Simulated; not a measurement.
Geometry optimisation: input, command and trajectory.

```yaml
crystal:
  lattice:
    - [-1.6749232544, 1.6749232544, 5.7401081759]
    - [1.6749232544, -1.6749232544, 5.7401081759]
    - [1.6749232544, 1.6749232544, -5.7401081759]
  atoms:
    - { symbol: Nb, position: [0.7498808, 0.7498808, 0.0] }
    - { symbol: Nb, position: [0.4998808, 0.9998808, 0.5] }
    - { symbol: P, position: [0.33274777, 0.33274777, 0.0] }
    - { symbol: P, position: [0.08274778, 0.58274778, 0.5] }
basis:
  ecutwfc: 420
kpoints:
  mp_grid: { grid: [18, 18, 18] }
hamiltonian:
  xc: pbesol
scf:
  occupations: { method: gaussian, width: 0.1 }
output:
  forces: true
  stress: true
  eigenvalues: true
relax:
  adjacent_minimum: "off"
  f_tol: 0.005
  max_steps: 80
  cell: { stress_tol: 0.05 }
```

```bash
dft run input.yaml --threads 1 --pin off --max-ram 2560MiB --backend cpu --events-out ev --progress --plain --runs-dir out
```

These are results of an electronic-structure code, DFT PBEsol, scalar-relativistic, plane waves, PAW, not measurements.

Of 5 frames 4 are shown, positions in Å and forces in eV/Å; the SCF threshold varies from step to step. Steps run on the plane waves of an earlier cell, with a Pulay correction in the pressure. The basis is chosen afresh for the last frame, the zero of the energies, and at times for earlier ones too; energy and pressure step there, also at an unchanged geometry.

```xyz
4
Lattice="-1.6749 1.6749 5.7401 1.6749 -1.6749 5.7401 1.6749 1.6749 -5.7401" Properties=species:S:1:pos:R:3:forces:R:3 pbc="T T T" step=1 free_energy_over_end_meV_per_atom=11.35 pressure_GPa=-6.41
Nb    0.0000    0.0000    8.6088    0.0000    0.0000    0.0158
Nb    1.6749    0.0000    5.7387    0.0000    0.0000    0.0158
P     0.0000    0.0000    3.8200    0.0000    0.0000   -0.0158
P     1.6749    0.0000    0.9500    0.0000    0.0000   -0.0158
4
Lattice="-1.6532 1.6532 5.5541 1.6532 -1.6532 5.5541 1.6532 1.6532 -5.5541" Properties=species:S:1:pos:R:3:forces:R:3 pbc="T T T" step=2 free_energy_over_end_meV_per_atom=6.17 pressure_GPa=5.02
Nb    0.0000    0.0000    8.3378    0.0000    0.0000   -0.0119
Nb    1.6532    0.0000    5.5608    0.0000    0.0000   -0.0119
P     0.0000    0.0000    3.6883    0.0000    0.0000    0.0118
P     1.6532    0.0000    0.9112    0.0000    0.0000    0.0118
4
Lattice="-1.6601 1.6601 5.6522 1.6601 -1.6601 5.6522 1.6601 1.6601 -5.6522" Properties=species:S:1:pos:R:3:forces:R:3 pbc="T T T" step=3 free_energy_over_end_meV_per_atom=-0.05 pressure_GPa=-0.23
Nb    0.0000    0.0000    8.4799    0.0000    0.0000    0.0009
Nb    1.6601    0.0000    5.6538    0.0000    0.0000    0.0009
P     0.0000    0.0000    3.7585    0.0000    0.0000   -0.0009
P     1.6601    0.0000    0.9324    0.0000    0.0000   -0.0009
4
Lattice="-1.6601 1.6601 5.6452 1.6601 -1.6601 5.6452 1.6601 1.6601 -5.6452" Properties=species:S:1:pos:R:3:forces:R:3 pbc="T T T" step=5 free_energy_over_end_meV_per_atom=0.00 pressure_GPa=-0.01
Nb    0.0000    0.0000    8.4699    0.0000    0.0000   -0.0019
Nb    1.6601    0.0000    5.6473    0.0000    0.0000   -0.0019
P     0.0000    0.0000    3.7534    0.0000    0.0000    0.0019
P     1.6601    0.0000    0.9308    0.0000    0.0000    0.0019
```

Time: 2.8 min on 1 thread of Intel(R) Xeon(R) 6975P-C (Granite Rapids), with other jobs on the host, peak memory 0.93 GiB.